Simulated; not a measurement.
ZnCdSe2 (P-4m2) from a database of computed structures, relaxed with r2SCAN. It is tetragonal, P-4m2 (No. 115); conventional cell a = 4.150 Å, c = 5.957 Å, 25.65 Å³ an atom. Zn has 4 Se at 2.47 Å; Cd has 4 Se at 2.64 Å; Se has 2 Zn at 2.47 Å and 2 Cd at 2.64 Å.

```
Zn Cd Se
1.0
     4.14984    0.00000    0.00000
     0.00000    4.14984    0.00000
     0.00000    0.00000    5.95692
Zn Cd Se
1 1 2
Cartesian
  2.0749 2.0749 2.9785
  0.0000 0.0000 0.0000
  0.0000 2.0749 4.3260
  2.0749 0.0000 1.6309
```

4 runs of the program on this cell differ in the functional (and in the settings that go with it). Levels are in eV from each run's valence top; v1 is the last filled band, c1 the first empty one.

Run A, mean stress -0.1 GPa (compression positive):

| point | v4 | v3 | v2 | v1 | c1 | c2 |
| --- | --- | --- | --- | --- | --- | --- |
| Γ | -2.13 | -0.15 | 0.00 | 0.00 | 1.87 | 4.06 |
| X | -2.60 | -2.20 | -1.13 | -0.65 | 4.72 | 5.30 |
| M | -2.24 | -2.09 | -2.09 | -1.96 | 3.91 | 3.91 |
| Z | -1.49 | -1.49 | -0.89 | -0.89 | 4.38 | 4.66 |

Run B, mean stress -0.4 GPa (compression positive):

| point | v4 | v3 | v2 | v1 | c1 | c2 |
| --- | --- | --- | --- | --- | --- | --- |
| Γ | -2.22 | -0.14 | 0.00 | 0.00 | 2.75 | 4.89 |
| X | -2.70 | -2.30 | -1.18 | -0.68 | 5.71 | 6.31 |
| M | -2.33 | -2.17 | -2.17 | -2.04 | 4.73 | 4.73 |
| Z | -1.55 | -1.55 | -0.93 | -0.93 | 5.35 | 5.56 |

Run C, mean stress -3.3 GPa (compression positive):

| point | v4 | v3 | v2 | v1 | c1 | c2 |
| --- | --- | --- | --- | --- | --- | --- |
| Γ | -2.05 | -0.17 | 0.00 | 0.00 | 0.52 | 3.00 |
| X | -2.54 | -2.15 | -1.09 | -0.63 | 3.42 | 3.95 |
| M | -2.15 | -2.02 | -2.02 | -1.91 | 2.85 | 2.85 |
| Z | -1.44 | -1.44 | -0.87 | -0.87 | 3.11 | 3.47 |

Run D, mean stress +1.1 GPa (compression positive):

| point | v4 | v3 | v2 | v1 | c1 | c2 |
| --- | --- | --- | --- | --- | --- | --- |
| Γ | -2.12 | -0.15 | 0.00 | 0.00 | 1.63 | 3.96 |
| X | -2.60 | -2.21 | -1.13 | -0.66 | 4.52 | 5.09 |
| M | -2.23 | -2.08 | -2.08 | -1.96 | 3.81 | 3.81 |
| Z | -1.49 | -1.49 | -0.90 | -0.90 | 4.20 | 4.52 |

Problem. Match the runs to LDA, r2SCANh, DDH-PBE0, r2SCAN0.

Solution. A is r2SCANh, B is r2SCAN0, C is LDA, D is DDH-PBE0. In order of the gap: LDA 0.52, DDH-PBE0 1.63, r2SCANh 1.87, r2SCAN0 2.75 eV.

Spin-unpolarised throughout; all numbers are computed.

Spin-orbit coupling is left out.

The stress of a hybrid is loosely converged in these runs.

The meshes of the hybrids are coarse, so their gaps aren't converged to the digits shown.

Cost: 8 timed runs behind this (inputs of 4 atoms) took 3.2 s to 1.8 min of wall time each (median 38 s), on 2 threads of Intel Xeon 6975P-C (Granite Rapids). For example: LDA single point, 3.2 s; PBE band structure, 6.1 s; PBE relaxation, 13 s; r2SCAN relaxation, 26 s; r2SCANh single point, 99 s; r2SCAN0 single point, 1.8 min. Launch command: `dft run input.yaml --threads 2 --pin off --max-ram 2211MiB --backend cpu --events-out ev --progress --plain --runs-dir out`. Each time covers all that its run computed. The hosts were shared with other jobs. The program was a development build.
